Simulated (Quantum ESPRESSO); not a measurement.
# TiFe (Pm-3m) in Quantum ESPRESSO: a series of runs

One crystal, TiFe, is run at these levels: PBEsol, LDA; tasks: band structure, single point, equation of state.

All numbers are computed with Quantum ESPRESSO 7.5; they aren't measurements. Logs are shortened: lines on timing, memory, paths and dates and some standing lists are left out, and cuts for length are marked.

**1. The crystal as given**

Symmetry: Pm-3m, No. 221, cubic system. The conventional cell has a = 2.976 Å, b = 2.976 Å, c = 2.976 Å, α = 90.00°, β = 90.00°, γ = 90.00°. Fe (site symmetry m-3m) has 8 Ti at 2.58 Å as nearest neighbours. Around Ti (site symmetry m-3m) lie 8 Fe at 2.58 Å.

**2. Band structure, PBEsol, collinear spin, ferromagnetic start**

pw.in reads:

```
&CONTROL
  calculation = 'scf'
  prefix = 'pwscf'
  outdir = './tmp'
  pseudo_dir = './pseudo'
  tprnfor = .true.
  tstress = .true.
  disk_io = 'low'
/
&SYSTEM
  ibrav = 0
  nat = 2
  ntyp = 2
  ecutwfc = 56
  ecutrho = 448
  nbnd = 24
  occupations = 'smearing'
  smearing = 'fd'
  degauss = 0.00367493
  nspin = 2
  starting_magnetization(1) = 0.1875
  starting_magnetization(2) = 0.0833
/
&ELECTRONS
  conv_thr = 4d-10
  electron_maxstep = 120
  mixing_beta = 0.3
/
ATOMIC_SPECIES
Fe    55.8450 fe_pbesol_v1.5.uspp.F.UPF
Ti    47.8670 ti_pbesol_v1.4.uspp.F.UPF
CELL_PARAMETERS angstrom
   2.9760000000    0.0000000000    0.0000000000
   0.0000000000    2.9760000000    0.0000000000
   0.0000000000    0.0000000000    2.9760000000
ATOMIC_POSITIONS crystal
Fe     0.0000000000    0.0000000000    0.0000000000
Ti     0.5000000000    0.5000000000    0.5000000000
K_POINTS automatic
9 9 9 0 0 0
```

bands.in reads:

```
&CONTROL
  calculation = 'bands'
  prefix = 'pwscf'
  outdir = './tmp'
  pseudo_dir = './pseudo'
  disk_io = 'low'
  verbosity = 'high'
/
&SYSTEM
  ibrav = 0
  nat = 2
  ntyp = 2
  ecutwfc = 56
  ecutrho = 448
  nbnd = 24
  occupations = 'smearing'
  smearing = 'fd'
  degauss = 0.00367493
  nspin = 2
  starting_magnetization(1) = 0.1875
  starting_magnetization(2) = 0.0833
/
&ELECTRONS
  conv_thr = 1d-08
  electron_maxstep = 120
  mixing_beta = 0.3
  diago_full_acc = .true.
  startingwfc = 'random'
/
ATOMIC_SPECIES
Fe    55.8450 fe_pbesol_v1.5.uspp.F.UPF
Ti    47.8670 ti_pbesol_v1.4.uspp.F.UPF
CELL_PARAMETERS angstrom
   2.9760000000    0.0000000000    0.0000000000
   0.0000000000    2.9760000000    0.0000000000
   0.0000000000    0.0000000000    2.9760000000
ATOMIC_POSITIONS crystal
Fe     0.0000000000    0.0000000000    0.0000000000
Ti     0.5000000000    0.5000000000    0.5000000000
K_POINTS crystal
60
 0.0000000000  0.0000000000  0.0000000000 1
 0.0000000000  0.0714285714  0.0000000000 1
 0.0000000000  0.1428571429  0.0000000000 1
 0.0000000000  0.2142857143  0.0000000000 1
 0.0000000000  0.2857142857  0.0000000000 1
 0.0000000000  0.3571428571  0.0000000000 1
 0.0000000000  0.4285714286  0.0000000000 1
 0.0000000000  0.5000000000  0.0000000000 1
 0.0714285714  0.5000000000  0.0000000000 1
 0.1428571429  0.5000000000  0.0000000000 1
 0.2142857143  0.5000000000  0.0000000000 1
 0.2857142857  0.5000000000  0.0000000000 1
 0.3571428571  0.5000000000  0.0000000000 1
 0.4285714286  0.5000000000  0.0000000000 1
 0.5000000000  0.5000000000  0.0000000000 1
 0.4545454545  0.4545454545  0.0000000000 1
 0.4090909091  0.4090909091  0.0000000000 1
 0.3636363636  0.3636363636  0.0000000000 1
 0.3181818182  0.3181818182  0.0000000000 1
 0.2727272727  0.2727272727  0.0000000000 1
 0.2272727273  0.2272727273  0.0000000000 1
 0.1818181818  0.1818181818  0.0000000000 1
 0.1363636364  0.1363636364  0.0000000000 1
 0.0909090909  0.0909090909  0.0000000000 1
 0.0454545455  0.0454545455  0.0000000000 1
 0.0000000000  0.0000000000  0.0000000000 1
 0.0357142857  0.0357142857  0.0357142857 1
 0.0714285714  0.0714285714  0.0714285714 1
 0.1071428571  0.1071428571  0.1071428571 1
 0.1428571429  0.1428571429  0.1428571429 1
 0.1785714286  0.1785714286  0.1785714286 1
 0.2142857143  0.2142857143  0.2142857143 1
 0.2500000000  0.2500000000  0.2500000000 1
 0.2857142857  0.2857142857  0.2857142857 1
 0.3214285714  0.3214285714  0.3214285714 1
 0.3571428571  0.3571428571  0.3571428571 1
 0.3928571429  0.3928571429  0.3928571429 1
 0.4285714286  0.4285714286  0.4285714286 1
 0.4642857143  0.4642857143  0.4642857143 1
 0.5000000000  0.5000000000  0.5000000000 1
 0.4545454545  0.5000000000  0.4545454545 1
 0.4090909091  0.5000000000  0.4090909091 1
 0.3636363636  0.5000000000  0.3636363636 1
 0.3181818182  0.5000000000  0.3181818182 1
 0.2727272727  0.5000000000  0.2727272727 1
 0.2272727273  0.5000000000  0.2272727273 1
 0.1818181818  0.5000000000  0.1818181818 1
 0.1363636364  0.5000000000  0.1363636364 1
 0.0909090909  0.5000000000  0.0909090909 1
 0.0454545455  0.5000000000  0.0454545455 1
 0.0000000000  0.5000000000  0.0000000000 1
 0.5000000000  0.5000000000  0.0000000000 1
 0.5000000000  0.5000000000  0.0625000000 1
 0.5000000000  0.5000000000  0.1250000000 1
 0.5000000000  0.5000000000  0.1875000000 1
 0.5000000000  0.5000000000  0.2500000000 1
 0.5000000000  0.5000000000  0.3125000000 1
 0.5000000000  0.5000000000  0.3750000000 1
 0.5000000000  0.5000000000  0.4375000000 1
 0.5000000000  0.5000000000  0.5000000000 1
```

Potentials or basis: GBRV 1.5 PBEsol.

On the command line:

```console
$ OMP_NUM_THREADS=1 mpirun -n 2 pw.x -nk 2 -in pw.in > pw.out
$ OMP_NUM_THREADS=1 mpirun -n 2 pw.x -nk 2 -in bands.in > bands.out
```

pw.out:

```text
This program is part of the open-source Quantum ESPRESSO suite
     for quantum simulation of materials; please cite
         "P. Giannozzi et al., J. Phys.:Condens. Matter 21 395502 (2009);
         "P. Giannozzi et al., J. Phys.:Condens. Matter 29 465901 (2017);
         "P. Giannozzi et al., J. Chem. Phys. 152 154105 (2020);
     in publications or presentations arising from this work. More details at

     Message from routine setup:
     using ibrav=0 with symmetry is DISCOURAGED, use correct ibrav instead

     K-points division:     npool     =       2
     Subspace diagonalization in iterative solution of the eigenvalue problem:
     a serial algorithm will be used

     G-vector sticks info
     --------------------
     sticks:   dense  smooth     PW     G-vecs:    dense   smooth      PW
     Sum        1117     561    177                28425    10059    1743

     Using Slab Decomposition

     bravais-lattice index     =            0
     lattice parameter (alat)  =       5.6238  a.u.
     unit-cell volume          =     177.8670 (a.u.)^3
     number of atoms/cell      =            2
     number of atomic types    =            2
     number of electrons       =        28.00
     number of Kohn-Sham states=           24
     kinetic-energy cutoff     =      56.0000  Ry
     charge density cutoff     =     448.0000  Ry
     scf convergence threshold =      4.0E-10
     mixing beta               =       0.3000
     number of iterations used =            8  plain     mixing
     Exchange-correlation= SLA  PW   PSX  PSC
                           (   1   4  10   8   0   0   0)

     celldm(1)=   5.623825  celldm(2)=   0.000000  celldm(3)=   0.000000
     celldm(4)=   0.000000  celldm(5)=   0.000000  celldm(6)=   0.000000

     crystal axes: (cart. coord. in units of alat)
               a(1) = (   1.000000   0.000000   0.000000 )
               a(2) = (   0.000000   1.000000   0.000000 )
               a(3) = (   0.000000   0.000000   1.000000 )

     reciprocal axes: (cart. coord. in units 2 pi/alat)
               b(1) = (  1.000000  0.000000  0.000000 )
               b(2) = (  0.000000  1.000000  0.000000 )
               b(3) = (  0.000000  0.000000  1.000000 )

     PseudoPot. # 1 for Fe read from file:
     fe_pbesol_v1.5.uspp.F.UPF
     Pseudo is Ultrasoft + core correction, Zval = 16.0
     Generated by new atomic code, or converted to UPF format
     Using radial grid of  861 points,  6 beta functions with:
                l(1) =   0
                l(2) =   0
                l(3) =   1
                l(4) =   1
                l(5) =   2
                l(6) =   2
     Q(r) pseudized with  8 coefficients,  rinner =    1.000   1.000   1.000
                                                       1.000   1.000

     PseudoPot. # 2 for Ti read from file:
     ti_pbesol_v1.4.uspp.F.UPF
     Pseudo is Ultrasoft + core correction, Zval = 12.0
     Generated by new atomic code, or converted to UPF format
     Using radial grid of  851 points,  6 beta functions with:
                l(1) =   0
                l(2) =   0
                l(3) =   1
                l(4) =   1
                l(5) =   2
                l(6) =   2
     Q(r) pseudized with  6 coefficients,  rinner =    1.000   1.000   1.000
                                                       1.000   1.000

     atomic species   valence    mass     pseudopotential
     Fe               16.00    55.84500     Fe( 1.00)
     Ti               12.00    47.86700     Ti( 1.00)

     Starting magnetic structure
     atomic species   magnetization
     Fe              0.188
     Ti              0.083

     48 Sym. Ops., with inversion, found

   Cartesian axes

     site n.     atom                  positions (alat units)
         1        Fe     tau(   1) = (   0.0000000   0.0000000   0.0000000  )
         2        Ti     tau(   2) = (   0.5000000   0.5000000   0.5000000  )

     number of k points=    35  Fermi-Dirac smearing, width (Ry)=  0.0037
                       cart. coord. in units 2pi/alat
[... 47 lines left out ...]

     negative rho (up, down):  2.396E-04 2.396E-04

     Magnetic moment per site  (integrated on atomic sphere of radius R)
     atom   1 (R=0.357)  charge= 14.7400  magn=  0.0001
     atom   2 (R=0.357)  charge= 10.0178  magn= -0.0000

     End of self-consistent calculation

 ------ SPIN UP ------------

          k = 0.0000 0.0000 0.0000 (  1237 PWs)   bands (ev):

   -69.8080 -39.9153 -36.0023 -36.0023 -36.0023 -16.1202 -16.1202 -16.1202
     9.3217  13.1022  13.1022  15.7881  15.7881  15.7881  17.9970  17.9970
    19.8782  19.8782  19.8782  26.1268  26.1268  26.1268  32.7469  32.7469

          k = 0.0000 0.0000 0.1111 (  1273 PWs)   bands (ev):

   -69.8077 -39.9125 -36.0057 -36.0018 -36.0018 -16.1585 -16.1178 -16.1178
     9.5708  13.2206  13.2242  15.7703  15.7703  15.8421  17.8486  18.0505
    19.5298  19.5298  19.8093  25.0736  26.7210  26.7210  32.6305  33.3334

          k = 0.0000 0.0000 0.2222 (  1269 PWs)   bands (ev):

   -69.8068 -39.9053 -36.0142 -36.0006 -36.0006 -16.2546 -16.1118 -16.1118
    10.2830  13.5113  13.5624  15.7348  15.7348  15.9877  17.4283  18.1420
    18.7955  18.7955  19.6258  23.1269  28.1939  28.1939  32.3096  33.8217
[... 181 lines left out ...]
          k = 0.3333 0.4444 0.4444 (  1263 PWs)   bands (ev):

   -69.8003 -39.8288 -36.0348 -36.0347 -36.0248 -16.3611 -16.3608 -16.2922
    14.1035  14.3003  14.5594  14.6376  15.2999  15.3767  16.9295  17.1170
    19.4860  20.0096  22.9798  23.8095  25.4087  26.3257  27.7310  29.2358

          k = 0.4444 0.4444 0.4444 (  1274 PWs)   bands (ev):

   -69.7997 -39.8216 -36.0337 -36.0336 -36.0336 -16.3558 -16.3558 -16.3554
    14.4481  14.6236  14.6236  14.9299  14.9358  14.9358  16.9016  16.9016
    20.0343  20.0343  24.2248  25.1716  25.4321  25.4321  27.5430  27.5430

 ------ SPIN DOWN ----------

          k = 0.0000 0.0000 0.0000 (  1237 PWs)   bands (ev):

   -69.8079 -39.9154 -36.0022 -36.0022 -36.0022 -16.1202 -16.1202 -16.1202
     9.3217  13.1022  13.1022  15.7881  15.7881  15.7881  17.9970  17.9970
    19.8782  19.8782  19.8782  26.1268  26.1268  26.1268  32.7469  32.7469

          k = 0.0000 0.0000 0.1111 (  1273 PWs)   bands (ev):

   -69.8076 -39.9125 -36.0056 -36.0017 -36.0017 -16.1586 -16.1179 -16.1179
     9.5708  13.2207  13.2242  15.7703  15.7703  15.8421  17.8486  18.0505
    19.5298  19.5298  19.8093  25.0736  26.7210  26.7210  32.6305  33.3334

          k = 0.0000 0.0000 0.2222 (  1269 PWs)   bands (ev):

   -69.8067 -39.9053 -36.0141 -36.0005 -36.0005 -16.2546 -16.1119 -16.1119
    10.2830  13.5113  13.5625  15.7349  15.7349  15.9877  17.4282  18.1421
    18.7955  18.7955  19.6257  23.1269  28.1939  28.1939  32.3096  33.8217
[... 181 lines left out ...]
          k = 0.3333 0.4444 0.4444 (  1263 PWs)   bands (ev):

   -69.8002 -39.8288 -36.0347 -36.0346 -36.0247 -16.3611 -16.3609 -16.2922
    14.1035  14.3003  14.5594  14.6376  15.2999  15.3767  16.9296  17.1171
    19.4859  20.0095  22.9798  23.8094  25.4086  26.3257  27.7310  29.2358

          k = 0.4444 0.4444 0.4444 (  1274 PWs)   bands (ev):

   -69.7996 -39.8217 -36.0336 -36.0335 -36.0335 -16.3559 -16.3559 -16.3555
    14.4481  14.6236  14.6236  14.9299  14.9358  14.9358  16.9017  16.9017
    20.0343  20.0343  24.2247  25.1716  25.4321  25.4321  27.5429  27.5429

     the Fermi energy is    16.6973 ev

!    total energy              =    -369.40666178 Ry
     estimated scf accuracy    <          6.3E-11 Ry
     smearing contrib. (-TS)   =      -0.00039109 Ry
     internal energy E=F+TS    =    -369.40627069 Ry

     The total energy is F=E-TS. E is the sum of the following terms:
     one-electron contribution =    -160.17954019 Ry
     hartree contribution      =      94.07313952 Ry
     xc contribution           =     -46.73740268 Ry
     ewald contribution        =    -256.56246734 Ry

     total magnetization       =    -0.00 Bohr mag/cell
     absolute magnetization    =     0.00 Bohr mag/cell

     convergence has been achieved in  35 iterations

     negative rho (up, down):  2.396E-04 2.396E-04

     Forces acting on atoms (cartesian axes, Ry/au):

     atom    1 type  1   force =     0.00000000    0.00000000    0.00000000
     atom    2 type  2   force =     0.00000000    0.00000000    0.00000000

     Total force =     0.000000     Total SCF correction =     0.000000

     Computing stress (Cartesian axis) and pressure

     negative rho (up, down):  2.396E-04 2.396E-04
          total   stress  (Ry/bohr**3)                   (kbar)     P=     -112.89
  -0.00076743   0.00000000   0.00000000         -112.89        0.00        0.00
   0.00000000  -0.00076743   0.00000000            0.00     -112.89        0.00
   0.00000000   0.00000000  -0.00076743            0.00        0.00     -112.89

=------------------------------------------------------------------------------=
   JOB DONE.
=------------------------------------------------------------------------------=
```

It took 64 s on 2 MPI ranks of Arm Neoverse V2, shared host; peak memory 0.24 GiB.

What came out:

```yaml
Free_energy: -5026.0337 eV
Pressure: -11.3 GPa
Band_gap_on_the_k_mesh: none (metal or under the smearing width)
Net_moment: 0.00 μB per cell
Absolute_moment: 0.00 μB per cell
Valence_electrons_inside_the_program's_atomic_spheres: Fe 14.74; Ti 10.02
```

Levels at the corners of the path, in eV from the Fermi level:
Spin up:
| point | band 12 | band 13 | band 14 | band 15 | band 16 | band 17 |
| --- | --- | --- | --- | --- | --- | --- |
| Γ | -0.91 | -0.91 | -0.91 | 1.30 | 1.30 | 3.18 |
| X | -0.97 | -0.97 | -0.58 | -0.37 | 0.87 | 0.93 |
| M | -2.03 | 0.10 | 0.50 | 0.98 | 0.98 | 1.75 |
| Γ | -0.91 | -0.91 | -0.91 | 1.30 | 1.30 | 3.18 |
| R | -1.82 | -1.82 | -1.82 | 0.13 | 0.13 | 3.48 |
| X | -0.97 | -0.97 | -0.58 | -0.37 | 0.87 | 0.93 |
| M | -2.03 | 0.10 | 0.50 | 0.98 | 0.98 | 1.75 |
| R | -1.82 | -1.82 | -1.82 | 0.13 | 0.13 | 3.48 |
Spin down:
| point | band 10 | band 11 | band 12 | band 13 | band 14 | band 15 | band 16 | band 17 | band 18 | band 19 |
| --- | --- | --- | --- | --- | --- | --- | --- | --- | --- | --- |
| Γ | -3.60 | -3.60 | -0.91 | -0.91 | -0.91 | 1.30 | 1.30 | 3.18 | 3.18 | 3.18 |
| X | -3.50 | -1.99 | -0.97 | -0.97 | -0.58 | -0.37 | 0.87 | 0.93 | 0.93 | 2.51 |
| M | -3.54 | -2.03 | -2.03 | 0.10 | 0.50 | 0.98 | 0.98 | 1.75 | 3.16 | 3.16 |
| Γ | -3.60 | -3.60 | -0.91 | -0.91 | -0.91 | 1.30 | 1.30 | 3.18 | 3.18 | 3.18 |
| R | -2.03 | -2.03 | -1.82 | -1.82 | -1.82 | 0.13 | 0.13 | 3.48 | 3.48 | 8.17 |
| X | -3.50 | -1.99 | -0.97 | -0.97 | -0.58 | -0.37 | 0.87 | 0.93 | 0.93 | 2.51 |
| M | -3.54 | -2.03 | -2.03 | 0.10 | 0.50 | 0.98 | 0.98 | 1.75 | 3.16 | 3.16 |
| R | -2.03 | -2.03 | -1.82 | -1.82 | -1.82 | 0.13 | 0.13 | 3.48 | 3.48 | 8.17 |

Caveat: the starting moments collapsed, and a magnetic state may lie lower.

[end of part 1 of 2]
